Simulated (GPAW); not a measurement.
Runs of GPAW 26.7.0 on K2S. It takes space group Fm-3m (No. 225, cubic). The conventional cell has a = 7.414 Å, b = 7.414 Å, c = 7.414 Å, α = 90.00°, β = 90.00°, γ = 90.00°. K (site symmetry -43m) is surrounded by 4 S at 3.21 Å. S (site symmetry m-3m) is surrounded by 8 K at 3.21 Å. The cell is a database's computed one.

```tsv
task	level	potentials or basis	band path	band points	gap on the mesh (eV)	pressure (GPa)	V0 of scaled cells (Å³/atom)	B0 (GPa)
band structure	PBEsol	PAW data sets generated in the run's folder for this functional, pw	GXWKGLUWLK,UX	100	2.27	-0.6	-	-
equation of state	PBE	GPAW PAW data sets (gpaw-data 1.2.1), pw	-	-	-	-	34.62	(c)
band structure	PBE	GPAW PAW data sets (gpaw-data 1.2.1), pw	GXWKGLUWLK,UX	100	2.37	0.3	-	-
single point	PBE	GPAW PAW data sets (gpaw-data 1.2.1), pw	-	-	2.37	0.3	-	-
band structure	LDA	the program's PAW data sets (release 1.2.1) made for this functional, pw	GXWKGLUWLK,UX	100	(b)	(a)	-	-
equation of state	PBEsol	PAW data sets generated in the run's folder for this functional, pw	-	-	-	-	32.90	20
```

Alike in all rows: no spin polarisation; cell as given; k mesh 6 × 6 × 6; cutoff (eV) 600; smearing fermi-dirac 0.05 eV.

Problem. Fill in the values left out.

Solution. (a) -1.8; (b) 2.10; (c) 18.

A k mesh can miss the band edges.

Wall-clock times with 3 atoms in the input: PBE single point, 14 s; PBE band structure, 88 s; PBEsol band structure, 93 s; PBEsol equation of state, 93 s; LDA band structure, 1.7 min; PBE equation of state, 1.8 min. They ran on one thread of Intel Xeon 6975P-C (Granite Rapids). Each time covers all that its run computed. The hosts were shared with other jobs, which can slow a run.
